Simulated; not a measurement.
Crystal: Co.

```
Co
1.0
     2.48736    0.00000    0.00000
    -1.24368    2.15412    0.00000
     0.00000    0.00000    4.06329
Co
2
Direct
  0.33333 0.66667 0.74014
  0.66667 0.33333 0.25986
```

This isn't the form of Co at room conditions, which is hcp.

Base run:

```yaml
Program: an electronic-structure code
Functional: r2SCAN
Potentials_or_basis: all-electron LAPW, scalar-relativistic
Cutoff: 328 eV (chosen from the basis error)
Basis_error_allowed: 0.001 eV/atom
k_mesh: 12 × 12 × 7
Occupations: fermi-dirac, width 0.05 eV
Spin: collinear spin, ferromagnetic start
Starting_moments: "[2.0, 2.0] μB"
```

Its results: pressure -3.2 GPa; net moment 3.59 μB per cell; site moments Co +1.90 μB; largest force 0.169 eV/Å.

The run is repeated on the same cell with these changes: functional from r2SCAN to PBEsol. What comes out?

Pressure -9.4 GPa; net moment 3.26 μB per cell; site moments Co +1.69 μB; largest force 0.439 eV/Å.

Wall-clock times with 2 atoms in the input: PBEsol band structure, 29 s; r2SCAN band structure, 55 s. They ran on 2 threads of Arm Neoverse V2. This isn't a like-for-like benchmark. The hosts were shared, so the times are rough. The program was a development build.
